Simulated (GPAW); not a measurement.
Runs of GPAW 26.7.0 on CSO. Symmetry: R3m, No. 160, trigonal system. The conventional cell has a = 6.588 Å, b = 6.588 Å, c = 6.071 Å, α = 90.00°, β = 90.00°, γ = 120.00°. Around S (site symmetry 3m) lie 1 C at 1.56 Å. O (site symmetry 3m) has 1 C at 1.18 Å as nearest neighbours. C (site symmetry 3m) is surrounded by 1 O at 1.18 Å. The cell comes from a database or a generator and needn't be the stable form of this composition.

| task | level | potentials or basis | k mesh | band path | band points | gap on the mesh (eV) | pressure (GPa) | V0 of scaled cells (Å³/atom) | B0 (GPa) | largest force (eV/Å) |
| --- | --- | --- | --- | --- | --- | --- | --- | --- | --- | --- |
| band structure | PBEsol | PAW data sets generated in the run's folder for this functional, pw | 5 × 5 × 5 | GPZQGFP1Q1LZ | 100 | 4.95 | -0.5 | - | - | 0.86 |
| equation of state | PBEsol | PAW data sets generated in the run's folder for this functional, pw | 5 × 5 × 5 | - | - | - | - | 25.18 | 65 | - |
| band structure | r2SCAN | GPAW PAW data sets (gpaw-data 1.2.1), pw | 5 × 5 × 5 | GPZQGFP1Q1LZ | 100 | 5.41 | -1.7 | - | - | 1.41 |
| single point | TB-mBJ | GPAW PAW data sets for LDA (gpaw-data 1.2.1), pw | 6 × 6 × 6 | - | - | 5.93 | - | - | - | - |
| equation of state | LDA | the program's PAW data sets (release 1.2.1) made for this functional, pw | 5 × 5 × 5 | - | - | - | - | (b) | 68 | - |
| band structure | LDA | the program's PAW data sets (release 1.2.1) made for this functional, pw | 5 × 5 × 5 | GPZQGFP1Q1LZ | 100 | (a) | -2.2 | - | - | 1.17 |

Alike in all rows: no spin polarisation; cell as given; cutoff (eV) 800; smearing fermi-dirac 0.05 eV.

Question: Fill in the values left out.

Answer: (a) 4.83; (b) 24.54.

Caveats: the cell was scaled at fixed shape and fractional positions, which overstates the stiffness of a crystal with free parameters, most of all of layers and chains (some runs); the PAW data sets were made with another functional, which shifts forces and pressure a little (some runs); a model potential gives levels but no total energy (some runs); forces of over 1 eV/Å show positions far from the minimum, so gaps and moduli don't describe the material at rest (some runs).

A k mesh can miss the band edges.

Runs at the PBE level aren't shown here.

Wall time of the runs with 3 atoms in the input: LDA band structure, 81 s; PBEsol band structure, 84 s; LDA equation of state, 1.7 min; PBEsol equation of state, 1.9 min; r2SCAN band structure, 3.9 min; TB-mBJ single point, 4.3 min. They ran on one thread of AMD EPYC 7B13 (Zen 3). This isn't a like-for-like benchmark. The hosts were shared with other jobs, which can slow a run.
